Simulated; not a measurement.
This TiB structure is the end of a relaxation. The cell was found from a structure generator's guess, not taken from experiment.

All numbers below come from DFT PBE, scalar-relativistic, plane waves, PAW. Cutoff 420 eV, Γ-centred mesh, Gaussian smearing, no spin polarisation.

```
CELL_PARAMETERS angstrom
3.00477 0.00000 0.00000
-1.50238 2.60220 0.00000
0.00000 0.00000 5.89234
ATOMIC_POSITIONS crystal
Ti 0.00000 0.00000 0.76270
Ti 0.00000 0.00000 0.23730
B 0.33333 0.66667 0.50000
B 0.66667 0.33333 0.50000
```

Formation energies are uncorrected and refer to the elements' standard structures at the same level.

Question: What space group does it have?

Answer: P6/mmm (No. 191). Conventional cell: a = 3.005 Å, c = 5.892 Å. Around Ti lie 6 B at 2.32 Å and 1 Ti at 2.80 Å; B is surrounded by 3 B at 1.73 Å and 6 Ti at 2.32 Å.

Question: How far does it lie from the elements in energy?

Answer: −0.69 eV/atom.

Question: Is it a metal?

Answer: Yes, bands cross the Fermi level on the 18×18×8 mesh.

The last run used an 18×18×8 mesh (in the run's order of axes) for its 4-atom cell and Gaussian smearing of 0.10 eV. Symmetry constrained the relaxation, so the result can be a saddle point. Another cell of TiB relaxed alike, in Pnma (a cell as deposited in COD), lies 154 meV/atom lower, so this cell isn't the stable form at this level.

Wall times, where recorded: PBE single point (2 runs, 4 atoms), 5.4 to 19 s each; PBE cell relaxation (3 runs, 4 to 8 atoms), 78 s to 8.1 min each. They ran on one thread of Intel Xeon at 2.5 GHz (Skylake/Cascade Lake). Each time covers all that its run computed. The hosts were shared, so the times are rough. The program was a development build.
